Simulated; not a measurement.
# Sn (I4_1/amd): a series of runs

One crystal, Sn, is run at these levels: PBEsol; tasks: relaxation of cell and atoms.

Program: an electronic-structure code. These are calculated values, not measurements. Logs are shortened: lines on timing, memory, paths and dates and some standing lists are left out, and cuts for length are marked.

### Step 1. The crystal as given

The structure is tetragonal, space group I4_1/amd (No. 141). The conventional cell has a = 5.880 Å, b = 5.880 Å, c = 3.199 Å, α = 90.00°, β = 90.00°, γ = 90.00°. Around Sn (site symmetry -4m2) lie 6 Sn at 3.05 to 3.20 Å.

### Step 2. Relaxation of cell and atoms, PBEsol, target pressure 5 GPa, at which the enthalpy is minimised

Contents of input.yaml:

```yaml
crystal:
  lattice:
    - [-2.9401404553, 2.9401404553, 1.5993019889]
    - [2.9401404553, -2.9401404553, 1.5993019889]
    - [2.9401404553, 2.9401404553, -1.5993019889]
  atoms:
    - { symbol: Sn, position: [0.0, 0.0, 0.0] }
    - { symbol: Sn, position: [0.75, 0.25, 0.5] }
hamiltonian:
  xc: pbesol
  pseudopotentials: { kind: paw }
kpoints:
  mp_grid: { grid: [9, 9, 9] }
scf:
  occupations: { method: fermi_dirac, width: 0.05 }
output:
  forces: true
  stress: true
  eigenvalues: true
  write_density: true
  write_potential: true
  elf: true
  volumetric_format: npy
relax:
  f_tol: 0.01
  max_steps: 40
  cell: { stress_tol: 0.05, p_target: 5.0 }
```

Potentials or basis: built-in PAW.

Run with:

```
$ dft run input.yaml --threads 2 --pin off --max-ram 5632MiB --backend cpu --events-out ev --progress --plain --runs-dir out
```

The program printed:

```text
Warning: RAYON_NUM_THREADS=2 ignored (pool sized by the plan → 2); use --threads N
Engine: dft, x86_64-unknown-linux-gnu
Pseudopotentials: kind: paw
Pseudopotential: Sn, paw, valence charge 14, recommended cutoff 420 eV (normal), Sn.paw
Functional definition: PBEsol
  exchange = pbesol_x
  correlation = pbesol_c
Crystal: 2 atoms, lattice volume = 55.300 Å³
Basis set: ecut = 420 eV, 1109 PW (Γ), exchange–correlation on 60×60×60 points (8 copies of the dense FFT grid, shifted against one another)
Bands: 18, of which v1, the nominal top of the filled ones, is band 14 counted from 1 (13 counted from 0)
Symmetry: 16 space group operations
Space group: I41/amd (ITA 141), of the structure as read, at distance tolerance 3.8e-5 Å
k-points: 75 of 729
Non-local potential: Sn, projectors of the file, l = 0: 2, l = 1: 2, l = 2: 2, l = 3: 2
PAW form: soft (Blöchl's): semilocal exchange-correlation on the pseudo side does not see the compensation charge
PAW frozen core: Sn, regenerated for the run's functional, and the local potential with it (the file was generated under x = pbe(κ = 0.804, μ = 0.2195149727645171), c = pbe(β = 0.06672455060314922))
PAW one-centre angular grid: Sn, 590 points (default); XC on 64 Gauss nodes
Initial density: superposition of atomic densities (neutral atoms: chi_scale 0, normalization atom), corrected by the library's trained network
Initial wavefunctions: pseudopotential atomic-orbital guess
Functional: x = pbesol(κ = 0.804, μ = 0.12345679012345678), c = pbesol(β = 0.046)
SCF iter   1: F=—  HF=-11899.555239 eV  |F-HF|=—  |Δ(HF+E_count)|=         —  Δρ=2.40e-3  dr2=2.19e-3  ethr=1.77e-3  ⟨swp⟩=6.1  Hψ=6929  notcnv=0
preconditioner: auto → Kerker (q_TF=auto, 2.436 Å⁻¹)  [metal: Δε(μ)=0.001 eV  Ē_g=20.061 eV  σ=0.050 eV  W_gap=0.01  n_scr=16 (ndim 8)  ℏωp=26.4 eV  f_vac=0.000  D(μ)=0.93/eV (n_scr^D=4)]
SCF iter   2: F=—  HF=-11899.552405 eV  |F-HF|=—  |Δ(HF+E_count)|=   2.83e-3  Δρ=1.55e-3  dr2=9.37e-4  ethr=7.82e-6  ⟨swp⟩=2.5  Hψ=2945  notcnv=0
SCF iter   3: F=—  HF=-11899.552183 eV  |F-HF|=—  |Δ(HF+E_count)|=   2.22e-4  Δρ=7.90e-4  dr2=1.86e-4  ethr=3.35e-6  ⟨swp⟩=2.0  Hψ=2428  notcnv=0
SCF iter   4: F=—  HF=-11899.552028 eV  |F-HF|=—  |Δ(HF+E_count)|=   1.55e-4  Δρ=2.52e-4  dr2=2.79e-5  ethr=6.63e-7  ⟨swp⟩=2.0  Hψ=2403  notcnv=0
SCF iter   5: F=—  HF=-11899.552019 eV  |F-HF|=—  |Δ(HF+E_count)|=   8.71e-6  Δρ=1.59e-4  dr2=1.06e-5  ethr=9.97e-8  ⟨swp⟩=2.0  Hψ=2067  notcnv=0
SCF iter   6: F=—  HF=-11899.552015 eV  |F-HF|=—  |Δ(HF+E_count)|=   4.84e-6  Δρ=6.08e-5  dr2=1.35e-6  ethr=3.80e-8  ⟨swp⟩=2.7  Hψ=2366  notcnv=0
SCF iter   7: F=-11899.552014 eV  HF=-11899.552014 eV  |F-HF|=1.26e-7  |Δ(HF+E_count)|=   7.26e-7  Δρ=1.73e-5  dr2=9.72e-8  ethr=3.57e-10  ⟨swp⟩=7.4  Hψ=8754  notcnv=0
SCF 1 converged in 7 iterations: F = -11899.552014 eV  dr2 = 9.72e-8
relax step   1: F+E_penalty+E_count = -11899.55201370 eV  Δ(F+E_penalty+E_count) = +0.000e0 eV  max|allowed force component| = 8.674e-19 eV/Å  Δτ_max = 0.0000 Å  P = -1.448 GPa  Ω = 55.300 Å³  (7 SCF iters, dr2 threshold 1.00e-7 eV, accepted)
Crystal: 2 atoms, lattice volume = 47.724 Å³
Basis set: ecut = 420 eV, 909 PW (Γ), exchange–correlation on 60×60×60 points (8 copies of the dense FFT grid, shifted against one another)
Initial density: handed on by an earlier stage of this run
Initial wavefunctions: those handed on with the density
iter 1 solved again at ethr=1.53e-5 eV; its pass at ethr=3.10e-3 eV (dr2=4.27e-3 eV) is discarded
SCF iter   1: F=—  HF=-11899.410569 eV  |F-HF|=—  |Δ(HF+E_count)|=         —  Δρ=3.78e-3  dr2=4.58e-3  ethr=1.53e-5  ⟨swp⟩=2.1  Hψ=8958  notcnv=0
preconditioner: auto → Kerker (q_TF=auto, 2.496 Å⁻¹)  [metal: Δε(μ)=0.028 eV  Ē_g=20.734 eV  σ=0.050 eV  W_gap=0.13  n_scr=16 (ndim 8)  ℏωp=28.4 eV  f_vac=0.000  D(μ)=0.83/eV (n_scr^D=4)]
SCF iter   2: F=—  HF=-11899.410584 eV  |F-HF|=—  |Δ(HF+E_count)|=   1.56e-5  Δρ=2.46e-3  dr2=1.85e-3  ethr=1.53e-5  ⟨swp⟩=1.0  Hψ=1350  notcnv=0
SCF iter   3: F=—  HF=-11899.410712 eV  |F-HF|=—  |Δ(HF+E_count)|=   1.28e-4  Δρ=3.67e-4  dr2=5.71e-5  ethr=6.61e-6  ⟨swp⟩=1.0  Hψ=1350  notcnv=0
SCF iter   4: F=—  HF=-11899.410718 eV  |F-HF|=—  |Δ(HF+E_count)|=   5.72e-6  Δρ=9.53e-5  dr2=5.50e-6  ethr=2.04e-7  ⟨swp⟩=1.9  Hψ=2320  notcnv=0
SCF iter   5: F=—  HF=-11899.410717 eV  |F-HF|=—  |Δ(HF+E_count)|=   6.73e-7  Δρ=1.92e-5  dr2=2.55e-7  ethr=1.96e-8  ⟨swp⟩=2.1  Hψ=1687  notcnv=0
SCF iter   6: F=-11899.410717 eV  HF=-11899.410717 eV  |F-HF|=4.51e-9  |Δ(HF+E_count)|=   7.19e-8  Δρ=4.05e-6  dr2=8.17e-9  ethr=7.14e-10  ⟨swp⟩=9.1  Hψ=8621  notcnv=0
SCF 2 converged in 6 iterations: F = -11899.410717 eV  dr2 = 8.17e-9
relax step   2: F+E_penalty+E_count = -11899.41071729 eV  Δ(F+E_penalty+E_count) = +1.413e-1 eV  max|allowed force component| = 3.469e-18 eV/Å  Δτ_max = 0.0000 Å  P = +8.916 GPa  Ω = 47.724 Å³  energy of the carried Pulay correction = +1.577e-3 eV  (6 SCF iters, dr2 threshold 2.00e-7 eV, accepted)
Crystal: 2 atoms, lattice volume = 50.303 Å³
Basis set: ecut = 420 eV, 989 PW (Γ), exchange–correlation on 60×60×60 points (8 copies of the dense FFT grid, shifted against one another)
iter 1 solved again at ethr=2.49e-6 eV; its pass at ethr=3.10e-3 eV (dr2=6.96e-4 eV) is discarded
SCF iter   1: F=—  HF=-11899.516197 eV  |F-HF|=—  |Δ(HF+E_count)|=         —  Δρ=1.48e-3  dr2=7.98e-4  ethr=2.49e-6  ⟨swp⟩=2.9  Hψ=9688  notcnv=0
preconditioner: auto → Kerker (q_TF=auto, 2.474 Å⁻¹)  [metal: Δε(μ)=0.048 eV  Ē_g=20.548 eV  σ=0.050 eV  W_gap=0.23  n_scr=16 (ndim 8)  ℏωp=27.7 eV  f_vac=0.000  D(μ)=0.87/eV (n_scr^D=4)]
SCF iter   2: F=—  HF=-11899.516195 eV  |F-HF|=—  |Δ(HF+E_count)|=   1.75e-6  Δρ=9.67e-4  dr2=3.23e-4  ethr=2.49e-6  ⟨swp⟩=1.0  Hψ=1350  notcnv=0
SCF iter   3: F=—  HF=-11899.516209 eV  |F-HF|=—  |Δ(HF+E_count)|=   1.38e-5  Δρ=1.40e-4  dr2=8.79e-6  ethr=1.15e-6  ⟨swp⟩=1.0  Hψ=1380  notcnv=0
SCF iter   4: F=—  HF=-11899.516205 eV  |F-HF|=—  |Δ(HF+E_count)|=   3.79e-6  Δρ=3.91e-5  dr2=7.58e-7  ethr=3.14e-8  ⟨swp⟩=2.5  Hψ=2399  notcnv=0
SCF iter   5: F=-11899.516205 eV  HF=-11899.516205 eV  |F-HF|=2.09e-8  |Δ(HF+E_count)|=   3.23e-8  Δρ=7.80e-6  dr2=4.83e-8  ethr=7.14e-10  ⟨swp⟩=9.9  Hψ=9087  notcnv=0
SCF 3 converged in 5 iterations: F = -11899.516205 eV  dr2 = 4.83e-8
relax step   3: F+E_penalty+E_count = -11899.51620536 eV  Δ(F+E_penalty+E_count) = -1.055e-1 eV  max|allowed force component| = 8.674e-19 eV/Å  Δτ_max = 0.0000 Å  P = +4.357 GPa  Ω = 50.303 Å³  energy of the carried Pulay correction = +1.015e-3 eV  (5 SCF iters, dr2 threshold 2.00e-7 eV, accepted)
Crystal: 2 atoms, lattice volume = 49.920 Å³
Basis set: ecut = 420 eV, 965 PW (Γ), exchange–correlation on 60×60×60 points (8 copies of the dense FFT grid, shifted against one another)
iter 1 solved again at ethr=3.07e-8 eV; its pass at ethr=3.10e-3 eV (dr2=8.60e-6 eV) is discarded
SCF iter   1: F=—  HF=-11899.505267 eV  |F-HF|=—  |Δ(HF+E_count)|=         —  Δρ=2.03e-4  dr2=1.45e-5  ethr=3.07e-8  ⟨swp⟩=3.1  Hψ=8941  notcnv=0
preconditioner: auto → Kerker (q_TF=auto, 2.478 Å⁻¹)  [metal: Δε(μ)=0.076 eV  Ē_g=20.564 eV  σ=0.050 eV  W_gap=0.35  n_scr=16 (ndim 8)  ℏωp=27.8 eV  f_vac=0.000  D(μ)=0.85/eV (n_scr^D=4)]
SCF iter   2: F=—  HF=-11899.505266 eV  |F-HF|=—  |Δ(HF+E_count)|=   1.13e-6  Δρ=1.32e-4  dr2=5.79e-6  ethr=3.07e-8  ⟨swp⟩=2.0  Hψ=2401  notcnv=0
SCF iter   3: F=-11899.505266 eV  HF=-11899.505266 eV  |F-HF|=8.73e-9  |Δ(HF+E_count)|=   2.99e-7  Δρ=2.02e-5  dr2=1.92e-7  ethr=7.14e-10  ⟨swp⟩=9.0  Hψ=9807  notcnv=0
SCF 4 converged in 3 iterations: F = -11899.505266 eV  dr2 = 1.92e-7
relax step   4: F+E_penalty+E_count = -11899.50526611 eV  Δ(F+E_penalty+E_count) = +1.094e-2 eV  max|allowed force component| = 3.469e-18 eV/Å  Δτ_max = 0.0000 Å  P = +4.939 GPa  Ω = 49.920 Å³  energy of the carried Pulay correction = +1.097e-3 eV  (3 SCF iters, dr2 threshold 2.00e-7 eV, accepted)
Crystal: 2 atoms, lattice volume = 49.871 Å³
iter 1 solved again at ethr=2.86e-9 eV; its pass at ethr=3.10e-3 eV (dr2=8.00e-7 eV) is discarded
SCF iter   1: F=—  HF=-11899.503776 eV  |F-HF|=—  |Δ(HF+E_count)|=         —  Δρ=5.54e-5  dr2=1.57e-6  ethr=2.86e-9  ⟨swp⟩=3.3  Hψ=8754  notcnv=0
preconditioner: auto → Kerker (q_TF=auto, 2.478 Å⁻¹)  [metal: Δε(μ)=0.087 eV  Ē_g=20.572 eV  σ=0.050 eV  W_gap=0.40  n_scr=16 (ndim 8)  ℏωp=27.8 eV  f_vac=0.000  D(μ)=0.85/eV (n_scr^D=4)]
SCF iter   2: F=—  HF=-11899.503774 eV  |F-HF|=—  |Δ(HF+E_count)|=   1.10e-6  Δρ=3.71e-5  dr2=7.10e-7  ethr=2.86e-9  ⟨swp⟩=1.0  Hψ=1350  notcnv=0
SCF iter   3: F=-11899.503774 eV  HF=-11899.503774 eV  |F-HF|=4.26e-9  |Δ(HF+E_count)|=   9.70e-8  Δρ=5.01e-6  dr2=1.55e-8  ethr=2.82e-10  ⟨swp⟩=7.5  Hψ=8305  notcnv=0
SCF 5 converged in 3 iterations: F = -11899.503774 eV  dr2 = 1.55e-8
relax step   5: F+E_penalty+E_count = -11899.50377435 eV  Δ(F+E_penalty+E_count) = +1.492e-3 eV  max|allowed force component| = 1.041e-17 eV/Å  Δτ_max = 0.0000 Å  P = +5.011 GPa  Ω = 49.871 Å³  energy of the carried Pulay correction = +1.108e-3 eV  (3 SCF iters, dr2 threshold 7.88e-8 eV, accepted)
Initial wavefunctions: pseudopotential atomic-orbital guess (no wavefunctions were taken with the density)
iter 1 solved again at ethr=3.70e-7 eV; its pass at ethr=3.10e-3 eV (dr2=1.04e-4 eV) is discarded
SCF iter   1: F=—  HF=-11899.502748 eV  |F-HF|=—  |Δ(HF+E_count)|=         —  Δρ=9.49e-5  dr2=6.48e-7  ethr=3.70e-7  ⟨swp⟩=2.6  Hψ=10000  notcnv=0
SCF iter   2: F=—  HF=-11899.502748 eV  |F-HF|=—  |Δ(HF+E_count)|=   5.02e-7  Δρ=4.84e-5  dr2=1.77e-7  ethr=2.32e-9  ⟨swp⟩=2.0  Hψ=2370  notcnv=0
SCF iter   3: F=—  HF=-11899.502748 eV  |F-HF|=—  |Δ(HF+E_count)|=   2.87e-7  Δρ=1.05e-5  dr2=1.85e-8  ethr=6.34e-10  ⟨swp⟩=3.0  Hψ=2419  notcnv=0
SCF iter   4: F=—  HF=-11899.502748 eV  |F-HF|=—  |Δ(HF+E_count)|=   6.34e-9  Δρ=8.11e-7  dr2=1.92e-10  ethr=6.60e-11  ⟨swp⟩=2.1  Hψ=1732  notcnv=0
SCF iter   5: F=-11899.502748 eV  HF=-11899.502748 eV  |F-HF|=3.64e-12  |Δ(HF+E_count)|=  1.27e-10  Δρ=1.74e-7  dr2=1.25e-11  ethr=1.00e-12  ⟨swp⟩=6.3  Hψ=6326  notcnv=0
SCF 6 converged in 5 iterations: F = -11899.502748 eV  dr2 = 1.25e-11
relax step   6: F+E_penalty+E_count = -11899.50274850 eV  Δ(F+E_penalty+E_count) = +1.026e-3 eV  max|allowed force component| = 3.469e-18 eV/Å  Δτ_max = 0.0000 Å  P = +5.006 GPa  Ω = 49.871 Å³  stress off target by 3.75e-2 GPa  SCF on the basis re-selected at this cell (its energy is not comparable with the rows above)  (5 SCF iters)
basis re-selected at this cell: Δ(F+E_penalty+E_count) = +1.026e-3 eV, ΔP = -0.005 GPa vs the last step (what re-selecting the basis moved, of the pressure what is left beyond the Pulay correction that the steps carried, after the strain that the cell walked since its last selection, with what the two solves' SCF thresholds leave and, on support functions, any second-order correction that the steps lacked; it is no measure of the basis error at this ecutwfc). This SCF's stress stands 3.75e-2 GPa from its target on what of the cell is left free (relax.cell.stress_tol is 5.00e-2 GPa) and its largest allowed force component is 3.47e-18 eV/Å (relax.f_tol is 1.00e-2 eV/Å): within both
SCF converged after 5 iterations
Free energy (F): -11899.502748 eV
Harris-Foulkes:  -11899.502748 eV  (|F-HF|=3.64e-12)
Internal energy: -11899.495741 eV  (E = F + TS)
E sigma→0 (E₀):  -11899.499245 eV
Entropy (-TS):   -0.007007 eV (-3.504 meV/atom)
Fermi energy:    11.943396 eV
--- Per-component energies (eV) ---
  E_band       = -133.187572
  E_kinetic    = 376.947658
  E_local      = -1585.451896  (includes V_loc(G=0)·N_el)
  E_nonlocal   = -60.825095
  E_hartree    = 1020.922207
  E_xc         = -760.018550
  E_vxc        = -195.879648  (∫ρ·V_xc dr)
  E_paw        = -8130.472735  (= ΣΔE_a)
  E_vpaw       = -709.822975  (= ΣTr[D̂ρ^β])
  E_aug_tail   = -0.000001  (compensation charges beyond the density's cutoff)
  E_ewald      = -2761.167009
  E_core_change = 0.569680  (= ΣΔE_core)
  E_smearing   = -0.007007  (= −TS)
  E_closure    = 0.000000  (closes the sum)
  Σ components = -11899.502748   (vs F -11899.502748, Δ=0.00e0)
--- Forces (eV/Å), atoms counted from 1 ---
  atom   1  Sn     0.00000000     0.00000000     0.00000000
  atom   2  Sn     0.00000000     0.00000000     0.00000000
  max |Σ_I F_I| component: 4.86e-17 eV/Å
--- Stress (GPa, compression-positive) ---
        5.027201      -0.000000      -0.000000
       -0.000000       5.027201      -0.000000
        0.000000      -0.000000       4.962527
  P = ⅓ Tr σ = 5.0056 GPa (50.056 kbar)
--- Band table (eV; the first three rows and the last of 75) ---
  k-point 0: bands = ["-9.8072", "-9.7137", "-9.6545", "-9.6501", "-9.4325", "-9.4325", "-9.4203", "-9.4203", "-9.3170", "-9.1838", "0.0948", "8.3760", "9.6403", "9.6403", "14.6823", "18.4409", "18.4409", "19.5400"]
  k-point 1: bands = ["-9.7942", "-9.7156", "-9.6571", "-9.6432", "-9.4387", "-9.4265", "-9.4174", "-9.4159", "-9.3247", "-9.1973", "0.2134", "7.2996", "9.7843", "10.4749", "15.2403", "17.4792", "17.7870", "19.4430"]
  k-point 2: bands = ["-9.7565", "-9.7197", "-9.6742", "-9.6113", "-9.4590", "-9.4123", "-9.4117", "-9.4030", "-9.3464", "-9.2330", "0.5698", "5.7691", "10.2118", "11.3988", "15.9317", "16.5136", "16.7937", "19.0360"]
  k-point 74: bands = ["-9.7270", "-9.7253", "-9.5091", "-9.4814", "-9.4640", "-9.4537", "-9.4276", "-9.4137", "-9.4119", "-9.4076", "3.6717", "4.1081", "6.6315", "7.0746", "17.5021", "17.5086", "21.2252", "21.7494"]
--- Relaxed structure (5 steps of the walk, 5 accepted, 1 SCFs on fresh bases) ---
  F+E_penalty+E_count = -11899.50274850 eV   max|allowed force component| = 3.469e-18 eV/Å   (the final SCF, on the basis selected at the relaxed cell)
  cell:  # Å, volume = 49.8705 Å³
    - [-2.850596750970042, 2.850596750970042, 1.5343069065329753]
    - [2.850596750970042, -2.850596750970042, 1.5343069065329753]
    - [2.850596750970042, 2.850596750970042, -1.5343069065329753]
  atoms:
    - { symbol: Sn, position: [-6.141064858341272e-36, 3.582287834032409e-36, -2.5587770243088635e-36] }
    - { symbol: Sn, position: [0.75, 0.25, 0.5] }
```

It took 10 s on 2 threads of Intel Xeon 6975P-C (Granite Rapids), shared host; peak memory 0.4 GiB.

What came out:

```yaml
Free_energy: -11899.5027 eV
Relaxed_volume: 24.94 Å³/atom
Relaxed_cell: a = 4.313 Å, b = 4.313 Å, c = 4.313 Å, α = 97.27°, β = 97.27°, γ = 138.33°
Space_group_after_relaxing_to_0.05_Å: I4_1/amd (No. 141)
Energy_change_on_relaxing_the_enthalpy_is_what_falls: +24.6 meV/atom
Ionic_steps: 6
Pressure_after_relaxing: 5.0 GPa
Band_gap_on_the_k_mesh: none (metal or under the smearing width)
```

The path:
```
step  energy change (eV)  largest force (eV/Å)  volume (Å³)
   1              0.0000                0.0000        55.30
   2              0.1413                0.0000        47.72
   3              0.0358                0.0000        50.30
   4              0.0467                0.0000        49.92
   5              0.0482                0.0000        49.87
   6              0.0493                0.0000        49.87
```

Final structure:
```
CELL_PARAMETERS angstrom
-2.85060 2.85060 1.53431
2.85060 -2.85060 1.53431
2.85060 2.85060 -1.53431
ATOMIC_POSITIONS crystal
Sn 0.00000 0.00000 0.00000
Sn 0.75000 0.25000 0.50000
```

Caveat: the plane-wave basis is chosen anew once the cell has moved, so the energies of steps on either side of that aren't comparable; the PAW data sets come from PBE, with cores solved anew for the run's functional, which leaves a small shift of forces and pressure.

### Step 3. Relaxation of cell and atoms, PBEsol, target pressure 10 GPa, at which the enthalpy is minimised

Edit input.yaml of step 2 so:

```diff
@@ -19,6 +19,2 @@
   eigenvalues: true
-  write_density: true
-  write_potential: true
-  elf: true
-  volumetric_format: npy
 relax:
@@ -26,2 +22,2 @@
   max_steps: 40
-  cell: { stress_tol: 0.05, p_target: 5.0 }
+  cell: { stress_tol: 0.05, p_target: 10.0 }
```

Potentials or basis: built-in PAW.

Run with:

```
$ dft run input.yaml --threads 2 --pin off --max-ram 5632MiB --backend cpu --events-out ev --progress --plain --runs-dir out
```

Run time: 8.4 s. Hardware: 2 threads of Intel Xeon 6975P-C (Granite Rapids), shared host; peak memory 0.41 GiB.

The run converged. Its results:

* Free energy: -11899.3782 eV
* Relaxed volume: 23.58 Å³/atom
* Relaxed cell: a = 4.238 Å, b = 4.238 Å, c = 4.238 Å, α = 97.20°, β = 97.20°, γ = 138.52°
* Space group after relaxing (to 0.05 Å): I4_1/amd (No. 141)
* Energy change on relaxing (the enthalpy is what falls): +86.9 meV/atom
* Ionic steps: 5
* Pressure after relaxing: 10.0 GPa
* Band gap on the k mesh: none (metal or under the smearing width)

The path:
| step | energy change (eV) | largest force (eV/Å) | volume (Å³) |
| --- | --- | --- | --- |
| 1 | 0.0000 | 0.0000 | 55.30 |
| 2 | 0.1421 | 0.0000 | 47.71 |
| 3 | 0.1816 | 0.0000 | 47.02 |
| 4 | 0.1723 | 0.0000 | 47.16 |
| 5 | 0.1738 | 0.0000 | 47.16 |

Final structure:
```xyz
2
Lattice="-2.8028 2.8028 1.5009 2.8028 -2.8028 1.5009 2.8028 2.8028 -1.5009" Properties=species:S:1:pos:R:3 pbc="T T T"
Sn    0.0000    0.0000    0.0000
Sn    0.0000    2.8028    0.7505
```

Levels at points of the mesh, in eV from the Fermi level:
| k point | band 10 | band 11 | band 12 | band 13 | band 14 | band 15 | band 16 | band 17 | band 18 |
| --- | --- | --- | --- | --- | --- | --- | --- | --- | --- |
| (0.00, 0.00, 0.00) | -21.16 | -12.33 | -3.47 | -2.51 | -2.51 | 2.62 | 6.71 | 6.71 | 8.10 |

Caveat: the plane-wave basis is chosen anew once the cell has moved, so the energies of steps on either side of that aren't comparable; the PAW data sets come from PBE, with cores solved anew for the run's functional, which leaves a small shift of forces and pressure.

### Step 4. Relaxation of cell and atoms, PBEsol, target pressure 20 GPa, at which the enthalpy is minimised

Edit input.yaml of step 3 so:

```diff
@@ -19,2 +19,6 @@
   eigenvalues: true
+  write_density: true
+  write_potential: true
+  elf: true
+  volumetric_format: npy
 relax:
@@ -22,2 +26,2 @@
   max_steps: 40
-  cell: { stress_tol: 0.05, p_target: 10.0 }
+  cell: { stress_tol: 0.05, p_target: 20.0 }
```

Run with:

```
$ dft run input.yaml --threads 2 --pin off --max-ram 5632MiB --backend cpu --events-out ev --progress --plain --runs-dir out
```

Wall time 13 s (2 threads of Intel Xeon 6975P-C (Granite Rapids), shared host); peak memory 0.41 GiB.

The run converged. Its results:

| Quantity | Value |
| --- | --- |
| Free energy | -11899.0359 eV |
| Relaxed volume | 21.71 Å³/atom |
| Relaxed cell | a = 4.125 Å, b = 4.125 Å, c = 4.125 Å, α = 97.17°, β = 97.17°, γ = 138.61° |
| Space group after relaxing (to 0.05 Å) | I4_1/amd (No. 141) |
| Energy change on relaxing (the enthalpy is what falls) | +258.0 meV/atom |
| Ionic steps | 7 |
| Pressure after relaxing | 20.0 GPa |
| Band gap on the k mesh | none (metal or under the smearing width) |

The path:
```tsv
step	energy change (eV)	largest force (eV/Å)	volume (Å³)
1	0.0000	0.0000	55.30
2	0.1463	0.0000	47.64
3	0.7398	0.0000	41.83
4	0.4847	0.0000	43.66
5	0.5139	0.0000	43.42
6	0.5138	0.0000	43.42
7	0.5161	0.0000	43.42
```

Final structure:
```xyz
2
Lattice="-2.7288 2.7288 1.4577 2.7288 -2.7288 1.4577 2.7288 2.7288 -1.4577" Properties=species:S:1:pos:R:3 pbc="T T T"
Sn    0.0000    0.0000    0.0000
Sn    0.0000    2.7288    0.7288
```

Levels at points of the mesh, in eV from the Fermi level:
```
           k point  band 11  band 12  band 13  band 14  band 15  band 16  band 17  band 18
(0.00, 0.00, 0.00)   -13.08    -3.22    -2.79    -2.79     2.47     7.09     7.09     8.83
```

Caveat: the volume moved by over 15 %; the plane-wave basis is chosen anew once the cell has moved, so the energies of steps on either side of that aren't comparable; the PAW data sets come from PBE, with cores solved anew for the run's functional, which leaves a small shift of forces and pressure.

### Step 5. Summary

| cell | target pressure (GPa) | gap on the mesh (eV) | pressure (GPa) |
| --- | --- | --- | --- |
| relaxed to 5 GPa | 5 | none | 5.0 |
| relaxed to 10 GPa | 10 | none | 10.0 |
| relaxed to 20 GPa | 20 | none | 20.0 |

Alike in all rows: task relaxation of cell and atoms; level PBEsol; potentials or basis built-in PAW; no spin polarisation; k mesh 9 × 9 × 9; cutoff (eV) 420; smearing fermi-dirac 0.05 eV.

Caveats: the plane-wave basis is chosen anew once the cell has moved, so the energies of steps on either side of that aren't comparable; the PAW data sets come from PBE, with cores solved anew for the run's functional, which leaves a small shift of forces and pressure; the volume moved by over 15 % (some runs).

Absolute energies hang on the potentials; compare differences alone.
